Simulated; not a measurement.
Crystal: BPO4.

```
P O B
1.0
    -2.16600    2.16600    3.32000
     2.16600   -2.16600    3.32000
     2.16600    2.16600   -3.32000
P O B
1 4 1
Direct
  0.00000 0.00000 0.00000
  0.00700 0.60900 0.87800
  0.87100 0.99300 0.60200
  0.73100 0.12900 0.12200
  0.39100 0.26900 0.39800
  0.75000 0.25000 0.50000
```

Base run:

```yaml
Program: an electronic-structure code
Functional: PBE0
Potentials_or_basis: built-in PAW
Cutoff: "420 eV (not typed: the program's choice for these potentials)"
k_mesh: 6 × 6 × 6
Occupations: fermi-dirac, width 0.05 eV
Spin: no spin polarisation
```

Its results: band gap on the k mesh 10.23 eV, indirect (least direct gap 10.48 eV); pressure 1.1 GPa; largest force 1.623 eV/Å.

Question: The run is repeated on the same cell with these changes: functional from PBE0 to HSE06. What comes out?

Answer: Band gap on the k mesh 9.46 eV, indirect (least direct gap 9.71 eV); pressure 1.2 GPa; largest force 1.615 eV/Å.

Caveats: the PAW data sets come from PBE, with cores solved anew for the run's functional, which leaves a small shift of forces and pressure; forces of over 1 eV/Å show positions far from the minimum, so gaps and moduli don't describe the material at rest; the thresholds are loose for stress.

Wall time of the runs with 6 atoms in the input: PBE0 band structure, 1.7 min; HSE06 band structure, 2.2 min. They ran on one NVIDIA H100 GPU, with 2 threads of AMD EPYC 7R13 (Zen 3). Each time covers all that its run computed. The hosts were shared, and the program was a development build.
